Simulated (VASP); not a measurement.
**CuCl: relaxation of cell and atoms with RPBE**

The system is CuCl.

```xyz
4
Lattice="3.9164 0.0000 0.0000 -1.9582 3.3917 0.0000 0.0000 0.0000 6.4336" Properties=species:S:1:pos:R:3 pbc="T T T"
Cu    0.0000    2.2611    0.0407
Cu    1.9582    1.1306    3.2575
Cl    0.0000    2.2611    2.4363
Cl    1.9582    1.1306    5.6531
```

```json
{
 "Program": "VASP 6.6.1",
 "Task": "relaxation of cell and atoms",
 "Functional": "RPBE",
 "Potentials or basis": "VASP PAW PBE potentials, release 64 (Cu, Cl)",
 "Cutoff": "600 eV",
 "k mesh": "9 × 9 × 4",
 "Occupations": "gaussian, width 0.03 eV",
 "Spin": "no spin polarisation",
 "Further INCAR settings": "ALGO = Normal; EDIFF = 1e-07; IBRION = 2; EDIFFG = -0.005; NSW = 90; ISIF = 3"
}
```

| Item | Value |
| --- | --- |
| Relaxed volume | 21.34 Å³/atom |
| Relaxed cell | a = 3.913 Å, b = 3.913 Å, c = 6.436 Å, α = 90.00°, β = 90.00°, γ = 120.00° |
| Space group after relaxing (to 0.05 Å) | P6_3mc (No. 186) |
| Energy gained by relaxing | 0.0 meV/atom |
| Ionic steps | 5 |
| Pressure after relaxing | 0.0 GPa |
| Largest force after relaxing | 0.004 eV/Å |
| Band gap on the k mesh | 0.59 eV, direct |

Forces on the atoms (eV/Å):
```
Cu   0.000  0.000  0.004
Cu   0.000  0.000  0.004
Cl   0.000  0.000 -0.004
Cl   0.000  0.000 -0.004
```

Final structure:
```
Cu Cl
1.0
     3.91332    0.00000    0.00000
    -1.95666    3.38903    0.00000
     0.00000    0.00000    6.43595
Cu Cl
2 2
Cartesian
  0.0000 2.2594 0.0430
  1.9567 1.1297 3.2610
  0.0000 2.2594 2.4348
  1.9567 1.1297 5.6528
```

Levels at points of the mesh, in eV from the valence-band top:
```csv
k point,band 16,band 17,band 18,band 19,band 20,band 21
"(0.00, 0.00, 0.00)",-0.06,0.00,0.00,0.59,2.76,6.72
"(0.00, 0.00, 0.50)",-0.26,-0.26,-0.26,2.19,2.19,5.93
```

It took 100 s on 1 thread of Intel(R) Xeon(R) 6975P-C (Granite Rapids) (shared host), peak memory 0.27 GiB.

Caveat: the PAW data sets were made with another functional, which shifts forces and pressure a little; an odd mesh through Γ misses points on the zone boundary, where band edges often lie.
